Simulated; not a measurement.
# SnS (Cmcm): a series of runs

The runs below take SnS through band structure, with PBEsol.

All numbers are computed with an electronic-structure code; they aren't measurements. Logs are shortened: lines on timing, memory, paths and dates and some standing lists are left out, and cuts for length are marked.

## 1. Starting point

Symmetry: Cmcm, No. 63, orthorhombic system. Conventional cell: a = 4.148 Å, b = 11.480 Å, c = 4.177 Å, α = 90.00°, β = 90.00°, γ = 90.00°. Around Sn (site symmetry m2m) lie 5 S at 2.63 to 2.96 Å. S (site symmetry m2m) is surrounded by 5 Sn at 2.63 to 2.96 Å.

Measurements of this composition are mostly on another form, of space group No. 62.

## 2. Band structure, PBEsol

input.yaml reads:

```yaml
crystal:
  lattice:
    - [2.074, -5.74, 0.0]
    - [2.074, 5.74, 0.0]
    - [0.0, 0.0, 4.177]
  atoms:
    - { symbol: Sn, position: [0.12, 0.88, 0.75] }
    - { symbol: Sn, position: [0.88, 0.12, 0.25] }
    - { symbol: S, position: [0.349, 0.651, 0.75] }
    - { symbol: S, position: [0.651, 0.349, 0.25] }
kpoints:
  mp_grid: { grid: [5, 5, 5] }
  band_path:
    path:
      - [0.0, 0.0, 0.0]
      - [0.2826387658, 0.2826387658, 0.0]
      - [0.0, 0.5, 0.0]
      - [0.0, 0.5, 0.5]
      - [0.2826387658, 0.2826387658, 0.5]
      - [0.0, 0.0, 0.5]
      - [0.0, 0.0, 0.0]
      - [-0.5, 0.5, 0.0]
    npoints: 12
scf:
  occupations: { method: fermi_dirac, width: 0.05 }
hamiltonian:
  xc: pbesol
  pseudopotentials: { kind: all_electron, lapw: { basis_error: 0.002 } }
output:
  forces: true
  stress: true
  eigenvalues: true
```

Potentials or basis: all-electron LAPW, scalar-relativistic.

The run is started by

```bash
> dft run input.yaml --threads 2 --pin off --max-ram 8192MiB --backend cpu --events-out ev --progress --plain --runs-dir out
```

Log:

```text
Warning: RAYON_NUM_THREADS=2 ignored (pool sized by the plan → 2); use --threads N
LAPW: plane waves up to 7.356 Å⁻¹, error target 2.0e-3 eV per atom; small_component_spin mean_spin; S in spheres of 1.149 Å, 14 of its electrons in bands, Dirac shells []; Sn in spheres of 1.480 Å, 22 of its electrons in bands, Dirac shells [] (how accurate: hamiltonian.pseudopotentials.lapw.basis_error, Limitations)
Engine: dft, aarch64-unknown-linux-gnu
Pseudopotentials: kind: all_electron
Pseudopotential: Sn, LAPW, valence charge 22, lapw/all_electron/scalar/gaussian/Sn, Koelling and Harmon's equation, gaussian nucleus
Pseudopotential: S, LAPW, valence charge 14, lapw/all_electron/scalar/gaussian/S, Koelling and Harmon's equation, gaussian nucleus
Functional definition: PBEsol
  exchange = pbesol_x
  correlation = pbesol_c
Crystal: 4 atoms, lattice volume = 99.452 Å³
Basis set: ecut = 206.16594517480803 eV, 653 PW (Γ), FFT grids on a1+a2, a2, a3, exchange–correlation at level 2
Bands: 44, of which v1, the nominal top of the filled ones, is band 36 counted from 1 (35 counted from 0)
Symmetry: 8 space group operations
Space group: Cmcm (ITA 63), of the structure as read, at distance tolerance 4.6e-5 Å
k-points: 27 of 125
Non-local potential: Sn, projectors of the file, none
Non-local potential: S, projectors of the file, none
Initial density: superposition of atomic densities (chi_scale 0.1, normalization cell, long waves kept (reshape's long-wave potential 0.05 eV rms))
Initial wavefunctions: plane waves of lowest kinetic energy (no species holds an atomic orbital)
Functional: x = pbesol(κ = 0.804, μ = 0.12345679012345678), c = pbesol(β = 0.046)
iter 1 solved again at ethr=3.06e-3 eV; its pass at ethr=1.00e-1 eV (dr2=2.20e0 eV) is discarded
SCF iter   1: F=—  HF=-357723.570947 eV  |F-HF|=—  |Δ(HF+E_count)|=         —  Δρ=3.15e-2  dr2=2.20e0  ethr=3.06e-3  ⟨swp⟩=2.0  Hψ=7696  notcnv=0
preconditioner: auto → Resta (q_TF=auto, 2.585 Å⁻¹)  ε∞=2.9  [insulator: Δε(μ)=1.079 eV  Ē_g=17.272 eV  σ=0.050 eV  W_gap=1.00  n_scr=26 (ndim 8)  ℏωp=23.5 eV  f_vac=0.000  D(μ)=0.00/eV (n_scr^D=0)  ε∞_Penn≈2.9]
iter 2 solved again at ethr=1.87e-4 eV; its pass at ethr=3.06e-3 eV (dr2=1.35e-1 eV) is discarded
SCF iter   2: F=—  HF=-357722.894039 eV  |F-HF|=—  |Δ(HF+E_count)|=   6.77e-1  Δρ=1.00e-2  dr2=1.35e-1  ethr=1.87e-4  ⟨swp⟩=2.0  Hψ=6144  notcnv=0
SCF iter   3: F=—  HF=-357722.872367 eV  |F-HF|=—  |Δ(HF+E_count)|=         —  Δρ=5.67e-3  dr2=4.72e-2  ethr=1.87e-4  ⟨swp⟩=2.0  Hψ=3372  notcnv=0
the basis was enlarged: its passes take 230.2 KiB over the memory plan, 2 of 2 planned eigensolver slots
SCF iter   4: F=—  HF=-357722.870070 eV  |F-HF|=—  |Δ(HF+E_count)|=   2.30e-3  Δρ=9.83e-4  dr2=1.51e-3  ethr=6.55e-5  ⟨swp⟩=2.0  Hψ=3572  notcnv=0
SCF iter   5: F=—  HF=-357722.869303 eV  |F-HF|=—  |Δ(HF+E_count)|=   7.67e-4  Δρ=2.99e-4  dr2=7.75e-5  ethr=2.09e-6  ⟨swp⟩=2.0  Hψ=3372  notcnv=0
SCF iter   6: F=—  HF=-357722.869330 eV  |F-HF|=—  |Δ(HF+E_count)|=   2.68e-5  Δρ=8.75e-5  dr2=8.70e-6  ethr=1.08e-7  ⟨swp⟩=2.9  Hψ=3448  notcnv=0
SCF iter   7: F=—  HF=-357722.869336 eV  |F-HF|=—  |Δ(HF+E_count)|=   6.43e-6  Δρ=1.67e-5  dr2=3.43e-7  ethr=1.21e-8  ⟨swp⟩=3.0  Hψ=3494  notcnv=0
SCF iter   8: F=—  HF=-357722.869336 eV  |F-HF|=—  |Δ(HF+E_count)|=   1.11e-7  Δρ=6.02e-6  dr2=6.75e-8  ethr=4.77e-10  ⟨swp⟩=3.0  Hψ=3533  notcnv=0
SCF iter   9: F=-357722.869336 eV  HF=-357722.869336 eV  |F-HF|=4.02e-9  |Δ(HF+E_count)|=   3.98e-8  Δρ=1.99e-6  dr2=3.79e-9  ethr=9.37e-11  ⟨swp⟩=2.4  Hψ=3393  notcnv=0
SCF 1 converged in 9 iterations: F = -357722.869336 eV  dr2 = 3.79e-9
NSCF: frozen V_eff on 85 k-points
SCF converged after 9 iterations
Free energy (F): -357722.869336 eV
Harris-Foulkes:  -357722.869336 eV  (|F-HF|=4.02e-9)
Internal energy: -357722.869329 eV  (E = F + TS)
E sigma→0 (E₀):  -357722.869333 eV
Entropy (-TS):   -0.000007 eV (-0.002 meV/atom)
Fermi energy:    10.013434 eV
--- Per-component energies (eV) ---
  E_band       = -3984.376422
  E_kinetic    = 375157.851744
  E_xc         = -10202.403676
  E_electrostatic = -722678.317397  (all electrons and nuclei)
  E_smearing   = -0.000007  (= −TS)
  E_closure    = 0.000000  (closes the sum)
  E_atoms      = -357703.922595  (free atoms, spherical and without spin; not in F)
  Σ components = -357722.869336   (vs F -357722.869336, Δ=0.00e0)
  Basis errors (estimates in eV, not in F): energy 8.5e-4 per atom: plane waves 7.8e-4 (4.5e-4 summed), levels above the bands 5.4e-59, relativity 5.0e-8, radial functions 6.9e-5, core shells 8.7e-9; eigenvalues (radial functions only) 9.0e-6; not estimated: angular momenta, meshes, grids; target (lapw.basis_error) 2.0e-3; muffin-tin radii S 1.149 Å, Sn 1.480 Å
--- Forces (eV/Å), atoms counted from 1 ---
  atom   1  Sn     0.00000000    -0.48538987     0.00000000
  atom   2  Sn     0.00000000     0.48538987     0.00000000
  atom   3  S      0.00000000     0.10153726     0.00000000
  atom   4  S      0.00000000    -0.10153726     0.00000000
  max |Σ_I F_I| component: 0.00e0 eV/Å
--- Stress (GPa, compression-positive) ---
       -4.751681       0.000000       0.000000
        0.000000      -3.374310       0.000000
        0.000000       0.000000      -4.835316
  P = ⅓ Tr σ = -4.3204 GPa (-43.204 kbar)
--- Band table (eV; the first three rows and the last of 27) ---
  k-point 0: bands = ["-195.1449", "-195.1449", "-140.2078", "-140.2078", "-140.2044", "-140.2044", "-140.2024", "-140.2023", "-119.3834", "-119.3834", "-75.2389", "-75.2389", "-75.2346", "-75.2343", "-75.1783", "-75.1776", "-11.5645", "-11.5636", "-11.5455", "-11.5424", "-11.5369", "-11.5286", "-11.5036", "-11.5032", "-11.4960", "-11.4585", "-3.7408", "-2.0311", "3.7838", "4.0421", "5.1941", "6.1933", "6.6327", "7.4790", "7.9620", "9.1191", "13.3970", "13.5231", "13.6827", "14.0185", "14.7540", "15.3493", "15.3587", "15.9175"]
  k-point 1: bands = ["-195.1449", "-195.1449", "-140.2078", "-140.2078", "-140.2044", "-140.2044", "-140.2023", "-140.2023", "-119.3834", "-119.3834", "-75.2389", "-75.2389", "-75.2346", "-75.2343", "-75.1782", "-75.1777", "-11.5616", "-11.5572", "-11.5461", "-11.5456", "-11.5419", "-11.5193", "-11.5045", "-11.5009", "-11.4949", "-11.4657", "-3.5284", "-2.0717", "3.1360", "3.8560", "5.0297", "6.7088", "6.9012", "7.6917", "8.3843", "8.8650", "12.5195", "12.5968", "13.0518", "13.9464", "14.1996", "14.5622", "15.4223", "17.0084"]
  k-point 2: bands = ["-195.1449", "-195.1449", "-140.2078", "-140.2078", "-140.2044", "-140.2044", "-140.2024", "-140.2024", "-119.3834", "-119.3834", "-75.2389", "-75.2389", "-75.2345", "-75.2344", "-75.1780", "-75.1779", "-11.5570", "-11.5554", "-11.5513", "-11.5498", "-11.5292", "-11.5123", "-11.5013", "-11.4966", "-11.4943", "-11.4821", "-2.9718", "-2.3630", "2.6128", "3.0335", "5.6208", "6.5982", "7.5684", "7.9908", "8.9844", "9.1498", "11.1704", "11.1880", "11.5541", "12.1402", "14.7782", "14.8704", "17.4590", "18.6630"]
  k-point 26: bands = ["-195.1449", "-195.1449", "-140.2078", "-140.2078", "-140.2044", "-140.2044", "-140.2024", "-140.2023", "-119.3834", "-119.3834", "-75.2389", "-75.2389", "-75.2345", "-75.2344", "-75.1780", "-75.1779", "-11.5597", "-11.5535", "-11.5496", "-11.5451", "-11.5332", "-11.5239", "-11.5033", "-11.4938", "-11.4871", "-11.4780", "-2.8371", "-2.4100", "1.9312", "2.5862", "7.2639", "7.3355", "7.8406", "8.0576", "8.5000", "9.2579", "10.7124", "11.9553", "11.9915", "12.6190", "12.6966", "13.6760", "17.3283", "17.3739"]
```

Run time: 19 s. Hardware: 2 threads of Arm Neoverse V2, shared host; peak memory 0.36 GiB.

What came out:

```yaml
Free_energy: -357722.8693 eV
Pressure: -4.3 GPa
Largest_force: 0.485 eV/Å
Band_gap_along_the_path: 0.59 eV, indirect (least direct gap 1.10 eV)
```

Forces in eV/Å, atoms in the order of the input:
```
Sn   0.000 -0.485  0.000
Sn   0.000  0.485  0.000
S    0.000  0.102  0.000
S    0.000 -0.102  0.000
```

Levels at the corners of the path, in eV from the valence-band top:
```csv
point,band 33,band 34,band 35,band 36,band 37,band 38,band 39,band 40
Γ,-3.00,-2.16,-1.67,-0.52,3.76,3.89,4.05,4.38
X,-1.76,-1.74,-1.28,0.00,1.23,1.25,1.95,2.42
S,-1.92,-1.73,-0.77,-0.17,1.43,1.46,1.49,2.81
R,-3.67,-3.67,-1.68,-1.68,2.58,2.58,4.46,4.46
A,-3.06,-3.06,-1.77,-1.77,2.47,2.47,4.68,4.68
Z,-1.76,-1.76,-0.37,-0.37,1.21,1.21,1.99,1.99
Γ,-3.00,-2.16,-1.67,-0.52,3.76,3.89,4.05,4.38
Y,-2.20,-1.93,-1.65,-0.58,0.59,3.36,3.90,4.36
```

Caveat: spin-orbit coupling is left out, which moves the levels of the heavy elements; the cell was measured hot, at 905 K.

## 3. Band structure, PBEsol, spin-orbit coupling, no magnetisation

Edit input.yaml of step 2 so:

```diff
@@ -28,2 +28,5 @@
   pseudopotentials: { kind: all_electron, lapw: { basis_error: 0.002 } }
+magnetization:
+  noncollinear: true
+  spin_orbit: true
 output:
```

Potentials or basis: all-electron LAPW, relativistic spinors.

The run is started by

```bash
> dft run input.yaml --threads 2 --pin off --max-ram 8192MiB --backend cpu --events-out ev --progress --plain --runs-dir out
```

It took 2.6 min on 2 threads of Arm Neoverse V2, shared host; peak memory 0.7 GiB.

It converged, with:

```yaml
Free_energy: -357821.0920 eV
Pressure: -4.4 GPa
Largest_force: 0.491 eV/Å
Band_gap_along_the_path: 0.58 eV, indirect (least direct gap 1.04 eV)
```

Forces in eV/Å, atoms in the order of the input:
```
Sn   0.000 -0.491  0.000
Sn   0.000  0.491  0.000
S    0.000  0.109  0.000
S    0.000 -0.109  0.000
```

Stress tensor (GPa, compression positive):
```
-4.76  0.00  0.00
 0.00 -3.44  0.00
 0.00  0.00 -4.85
```

Levels at the corners of the path, in eV from the valence-band top:
| point | band 69 | band 70 | band 71 | band 72 | band 73 | band 74 | band 75 | band 76 |
| --- | --- | --- | --- | --- | --- | --- | --- | --- |
| Γ | -1.67 | -1.67 | -0.52 | -0.52 | 3.72 | 3.72 | 3.85 | 3.85 |
| X | -1.28 | -1.28 | 0.00 | 0.00 | 1.04 | 1.04 | 1.40 | 1.40 |
| S | -0.78 | -0.78 | -0.17 | -0.17 | 1.27 | 1.27 | 1.46 | 1.46 |
| R | -1.69 | -1.69 | -1.69 | -1.69 | 2.57 | 2.57 | 2.57 | 2.57 |
| A | -1.79 | -1.79 | -1.76 | -1.76 | 2.39 | 2.39 | 2.52 | 2.52 |
| Z | -0.37 | -0.37 | -0.37 | -0.37 | 1.16 | 1.16 | 1.16 | 1.16 |
| Γ | -1.67 | -1.67 | -0.52 | -0.52 | 3.72 | 3.72 | 3.85 | 3.85 |
| Y | -1.65 | -1.65 | -0.58 | -0.58 | 0.58 | 0.58 | 3.33 | 3.33 |

Caveat: the cell was measured hot, at 905 K.
